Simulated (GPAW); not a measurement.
# PtS2 (P-3m1) in GPAW: a series of runs, part 2 of 2

GPAW 26.7.0. Earlier steps stand in the parts before.

## 4. Single point, PBE

The input, run.py:

```python
from ase.dft.bandgap import bandgap
from ase.io import read, write
from ase.units import GPa
from gpaw import GPAW, PW

atoms = read('PtS2.xyz')

calc = GPAW(mode=PW(400),
            xc='PBE',
            kpts={'size': (7, 7, 4), 'gamma': True},
            occupations={'name': 'fermi-dirac', 'width': 0.05},
            nbands=26,
            maxiter=120,
            txt='gpaw.txt')
atoms.calc = calc
energy = atoms.get_potential_energy()
forces = atoms.get_forces()
stress = atoms.get_stress()
calc.write('gs.gpw')
write('result.traj', atoms)
print(f'Energy: {energy:.6f} eV')
print('Forces (eV/A):')
print(forces.round(4))
print('Stress (GPa):', (stress / GPa).round(3))
print('Fermi level:', round(calc.get_fermi_level(), 4), 'eV')
print(f'Gap: {bandgap(calc)[0]:.4f} eV, direct: {bandgap(calc, direct=True)[0]:.4f} eV')
```

The input, PtS2.xyz:

```xyz
3
Lattice="3.5432000000 0.0000000000 0.0000000000 -1.7716000000 3.0685012107 0.0000000000 0.0000000000 0.0000000000 5.0388000000" Properties=species:S:1:pos:R:3 pbc="T T T"
Pt     0.0000000000      0.0000000000      0.0000000000
S      1.7716000002      1.0228337368      3.8949924000
S     -0.0000000002      2.0456674739      1.1438076000
```

Potentials or basis: GPAW PAW data sets (gpaw-data 1.2.1), pw.

Started as:

```bash
OMP_NUM_THREADS=1 python run.py
```

gpaw.txt:

```text
__  _  _
 | _ |_)|_||  |
 |__||  | ||/\| - 26.7.0

Input parameters:
  mode=PW(ecut=400.0),
  kpts=MonkhorstPack(size=(7, 7, 4), gamma=True),
  maxiter=120,
  nbands=26,
  occupations=Occupations(name='fermi-dirac', width=0.05),
  xc=XC(name='PBE')

Diagonalizing LCAO Hamiltonian
Converting LCAO to pw mode

            S

         S

       Pt

Atoms  # Å, Bohr magnetons
|   | symbol |         x |        y |        z |    initial magnetic moments |
|---|--------|-----------|----------|----------|-----------------------------|
| 0 |     Pt |  0.000000 | 0.000000 | 0.000000 | ( 0.0000,  0.0000,  0.0000) |
| 1 |      S |  1.771600 | 1.022834 | 3.894992 | ( 0.0000,  0.0000,  0.0000) |
| 2 |      S | -0.000000 | 2.045667 | 1.143808 | ( 0.0000,  0.0000,  0.0000) |

Unit cell  # Å
| periodic |         x |        y |        z |  lengths |     angles |
|----------|-----------|----------|----------|----------|------------|
|      yes |  3.543200 | 0.000000 | 0.000000 | 3.543200 |  90.000000 |
|      yes | -1.771600 | 3.068501 | 0.000000 | 3.543200 |  90.000000 |
|      yes |  0.000000 | 0.000000 | 5.038800 | 5.038800 | 120.000000 |

Number of symmetries: 12
Symmetry operations  # r_c * U_cc + t_c -> r_c
|    | kind |            matrix            |
|----|------|------------------------------|
|  0 |  σ   |  1, 1, 0,  0,-1, 0,  0, 0, 1 |
|  1 |  S6  |  1, 1, 0, -1, 0, 0,  0, 0,-1 |
|  2 |  E   |  1, 0, 0,  0, 1, 0,  0, 0, 1 |
|  3 |  C2  |  1, 0, 0, -1,-1, 0,  0, 0,-1 |
|  4 |  C2  |  0, 1, 0,  1, 0, 0,  0, 0,-1 |
|  5 |  C3  |  0, 1, 0, -1,-1, 0,  0, 0, 1 |
|  6 |  S6  |  0,-1, 0,  1, 1, 0,  0, 0,-1 |
|  7 |  σ   |  0,-1, 0, -1, 0, 0,  0, 0, 1 |
|  8 |  σ   | -1, 0, 0,  1, 1, 0,  0, 0, 1 |
|  9 |  i   | -1, 0, 0,  0,-1, 0,  0, 0,-1 |
| 10 |  C3  | -1,-1, 0,  1, 0, 0,  0, 0, 1 |
| 11 |  C2  | -1,-1, 0,  0, 1, 0,  0, 0,-1 |

BZ-sampling:
  Number of BZ points: 196
  Number of IBZ points: 28

  Monkhorst-Pack size: [7, 7, 4]
  Monkhorst-Pack shift: [0.0, 0.0, 0.125]

K-points  # in reciprocal-cell coordinates
|     |                                coordinates |     weight |
|-----|--------------------------------------------|------------|
|   0 | (  0.00000000,   0.00000000,   0.00000000) | 0.00510204 |
|   1 | (  0.00000000,   0.00000000,   0.25000000) | 0.01020408 |
|   2 | (  0.00000000,   0.00000000,   0.50000000) | 0.00510204 |
|   3 | (  0.14285714,   0.00000000,  -0.25000000) | 0.03061224 |
|   4 | (  0.14285714,   0.00000000,   0.00000000) | 0.03061224 |
|   5 | (  0.14285714,   0.00000000,   0.25000000) | 0.03061224 |
|   6 | (  0.14285714,   0.00000000,   0.50000000) | 0.03061224 |
|   7 | (  0.28571429,  -0.14285714,   0.00000000) | 0.03061224 |
|   8 | (  0.28571429,  -0.14285714,   0.25000000) | 0.06122449 |
|   9 | (  0.28571429,  -0.14285714,   0.50000000) | 0.03061224 |
| ... |                                            |            |
|  27 | (  0.42857143,   0.42857143,   0.50000000) | 0.03061224 |

Plane wave coefficients: 1009
Cutoff: 400.0 eV

Spin-components: 1 (collinear spins)
Bands:           26
Projectors:      16
Spin-degeneracy: 2
Datatype:        complex128

Parallelization:
  kpt:    1
  domain: 1
  band:   1

Density:
  Valence electrons: 28.0
  Components: 1
  Grid points: [18 18 24]
  Charge: 0.0  # |e|

Potential:
  Grid points: [18 18 24]

species:
  Pt:
    name:    Platinum
    Z:       78.0
    valence: 16
    core:    62
    charge:  0.0  # [|e|]
    compensation charges:
      type: gauss
      rc: 0.41  # [Å]
      lmax: 2
    cutoffs:
      filter: 2.26  # [Å]
      core: 2.26  # [Å]
    projectors
    | kind |    occ | energy [eV] | rcut [Å] |
    |------|--------|-------------|----------|
    |   6s |  1.000 |      -5.628 |    1.307 |
    |   5p |  6.000 |     -56.051 |    1.371 |
    |   6p |  0.000 |      -0.845 |    1.371 |
    |   5d |  9.000 |      -6.153 |    1.307 |
    |    s |        |      21.583 |    1.307 |
    |    d |        |      21.058 |    1.307 |

    Using partial waves for Pt as LCAO basis

  S:
    name:    Sulfur
    Z:       16.0
    valence: 6
    core:    10
    charge:  0.0  # [|e|]
    compensation charges:
      type: gauss
      rc: 0.24  # [Å]
      lmax: 2
    cutoffs:
      filter: 1.77  # [Å]
      core: 1.66  # [Å]
    projectors
    | kind |    occ | energy [eV] | rcut [Å] |
    |------|--------|-------------|----------|
    |   3s |  2.000 |     -17.254 |    0.974 |
    |   3p |  4.000 |      -7.008 |    0.979 |
    |    s |        |       9.957 |    0.974 |
    |    p |        |      20.203 |    0.979 |
    |    d |        |       0.000 |    0.900 |

    Using partial waves for S as LCAO basis

Reference energy: -522090.602563  # eV

eigensolver:
  PPCG
  Converge bands: occupied
  niter=2

density mixing:
  MSR1-Mixer
  Pratt-step length: 0.05
  Maximum mixing coefficient: 0.75
  Old densities: 10
  SVD Regularization: 0.005
  Good broyden scale: 1.0
  Trust region scale: 1.0
  Backstep threshold: 4.0
  History deletion threshold: 6.0
  Fourier metric: weight=20.0, sigma=0.015

occupation numbers:
  Fermi-Dirac:
    width: 0.0500  # eV

poisson solver:
  ecut: 3200.0  # eV

xc functional:
  name: PBE with 2 nearest neighbor stencil

convergence criteria:
- Maximum [total energy] change in last 3 cyles: 0.0005 eV / valence electron
- Maximum integral of absolute [dens]ity change: 0.0001 electrons / valence electron
- Maximum integral of absolute [eigenst]ate change: 4e-08 eV^2 / valence electron
maximum number of iterations: 120

SCF iterations
|iter     | |      energy | eigst |  dens |
|---------|-|-------------|-------|-------|
|iter:   1| |  -16.972932 | +0.29 |       |
|iter:   2| |  -16.433704 | -1.70 | -1.05 |
|iter:   3| |  -15.475095 | -1.59 | -1.13 |
|iter:   4| |  -15.452091 | -3.31 | -1.61 |
|iter:   5| |  -15.437841 | -3.35 | -1.82 |
|iter:   6| |  -15.437864 | -4.76 | -2.78 |
|iter:   7| |  -15.437932c| -5.17 | -3.24 |
|iter:   8| |  -15.437935c| -6.76 | -4.04c|
|iter:   9| |  -15.437936c| -7.69c| -4.53c|

Converged in 9 steps
Energy contributions relative to reference atoms: (reference = -522090.602563)

Energy contributions:
  Kinetic:          12.464689
  Coulomb:         -13.055072
  Zero:             -0.403511
  External:          0.000000
  Xc:              -14.444029
  Entropy:          -0.000026
  Spinorbit:         0.000000
  ----------------------------
  Free energy:     -15.437949
  Extrapolated:    -15.437936

dipole moment: (-6.145772, -10.644790, -17.479859)  # |e|*Ang

Fermi level: 7.765
Eigenvalues  # (at kpt = [0.000, 0.000, 0.000])
| band index |      eig [eV] | occ [0-2] |
|------------|---------------|-----------|
|          0 |       -46.524 |     2.000 |
|        ... |               |           |
|          6 |         0.377 |     2.000 |
|          7 |         0.496 |     2.000 |
|          8 |         3.396 |     2.000 |
|          9 |         3.396 |     2.000 |
|         10 |         5.601 |     2.000 |
|         11 |         6.269 |     2.000 |
[... 8 lines left out ...]
|         20 |        19.348 |     0.000 |
|         21 |        19.925 |     0.000 |
|        ... |               |           |
|         25 |        21.134 |     0.000 |

Gap: 0.811 eV
Transition (v -> c):
  (s=0, k=4, n=13, [0.14, 0.00, 0.00]) -> (s=0, k=10, n=14, [0.29, 0.00, -0.25])
Direct/indirect transitions are different
Direct gap: 0.981 eV
Transition at: (s=0, k=10, n=13, [0.29, 0.00, -0.25])

Forces  # eV/Ang
|        x |        y |        z |
|----------|----------|----------|
| -0.00000 | -0.00000 |  0.00000 |  # Pt   0
|  0.00000 |  0.00000 | -1.29003 |  # S    1
|  0.00000 |  0.00000 |  1.29003 |  # S    2

Stress tensor  # eV/Ang^3
|         x |         y |         z |
|-----------|-----------|-----------|
| -0.071812 |  0.000000 |  0.000000 |
|  0.000000 | -0.071812 |  0.000000 |
|  0.000000 |  0.000000 | -0.061334 |

# Writing to gs.gpw (mode='')
```

The run converged, but some of its settings lie outside the range that counts as converged, so its numbers aren't taken as properties of the crystal.

Results:

- Free energy: -15.4379 eV
- Pressure: 10.9 GPa
- Largest force: 1.290 eV/Å
- Band gap on the k mesh: 0.81 eV, indirect (least direct gap 0.98 eV)

Caveat: the cutoff is short for stress and forces, so pressures can be off by a GPa or more; spin-orbit coupling is left out, which moves the levels of the heavy elements; an odd mesh through Γ misses points on the zone boundary, where band edges often lie.

## 5. Single point, PBE

run.py: that of step 4 with these lines changed.

```diff
@@ -1,3 +1,4 @@
+from ase import Atoms
 from ase.dft.bandgap import bandgap
-from ase.io import read, write
+from ase.io import write
 from ase.units import GPa
@@ -5,5 +6,12 @@
 
-atoms = read('PtS2.xyz')
+atoms = Atoms(['Pt', 'S', 'S'],
+              cell=[[3.5432, 0.0, 0.0],
+                    [-1.7716, 3.0685012107, 0.0],
+                    [0.0, 0.0, 5.0388]],
+              scaled_positions=[[0.0, 0.0, 0.0],
+                                [0.6666666667, 0.3333333333, 0.773],
+                                [0.3333333333, 0.6666666667, 0.227]],
+              pbc=True)
 
-calc = GPAW(mode=PW(400),
+calc = GPAW(mode=PW(500),
             xc='PBE',
```

Started as:

```bash
OMP_NUM_THREADS=1 python run.py
```

Results (log left out):

* Free energy: -15.4856 eV
* Pressure: 11.7 GPa
* Largest force: 1.291 eV/Å
* Band gap on the k mesh: 0.81 eV, indirect (least direct gap 0.98 eV)

Forces on the atoms (eV/Å):
```
Pt   0.000  0.000  0.000
S    0.000  0.000 -1.291
S    0.000  0.000  1.291
```

Stress tensor (GPa, compression positive):
```
12.26  0.00  0.00
 0.00 12.26  0.00
 0.00  0.00 10.57
```

Levels at points of the mesh, in eV from the valence-band top:
| k point | band 12 | band 13 | band 14 | band 15 | band 16 | band 17 |
| --- | --- | --- | --- | --- | --- | --- |
| (0.00, 0.00, 0.00) | -1.07 | -1.07 | -0.06 | 2.49 | 2.49 | 4.83 |
| (0.00, 0.00, 0.50) | -1.26 | -1.26 | -0.84 | 2.96 | 2.96 | 5.50 |

Caveat: the cutoff is short for stress and forces, so pressures can be off by a GPa or more; spin-orbit coupling is left out, which moves the levels of the heavy elements; an odd mesh through Γ misses points on the zone boundary, where band edges often lie.

## 6. Summary

```csv
task,level,potentials or basis,cell,k mesh,cutoff (eV),maxiter,optimizer,fmax,max steps,target pressure,gap on the mesh (eV),pressure (GPa),largest force (eV/Å)
relaxation of cell and atoms,PBEsol,"PAW data sets generated in the run's folder for this functional, pw",relaxed to 20 GPa,6 × 6 × 4,600,150,BFGS,0.02 eV/Å,60,20 GPa,none,20.0,0.01
relaxation of cell and atoms,PBEsol,"PAW data sets generated in the run's folder for this functional, pw",relaxed to 30 GPa,6 × 6 × 4,600,150,BFGS,0.02 eV/Å,60,30 GPa,none,30.0,-
single point,PBE,"GPAW PAW data sets (gpaw-data 1.2.1), pw",as given,7 × 7 × 4,500,120,-,-,-,-,0.81,11.7,1.29
```

Alike in all rows: no spin polarisation; smearing fermi-dirac 0.05 eV.

Caveats: the real-space grid changes only in steps as the cell moves (some runs); the cutoff is short for stress and forces, so pressures can be off by a GPa or more (some runs); spin-orbit coupling is left out, which moves the levels of the heavy elements (some runs); an odd mesh through Γ misses points on the zone boundary, where band edges often lie (some runs).

Absolute energies hang on the potentials; compare differences alone.
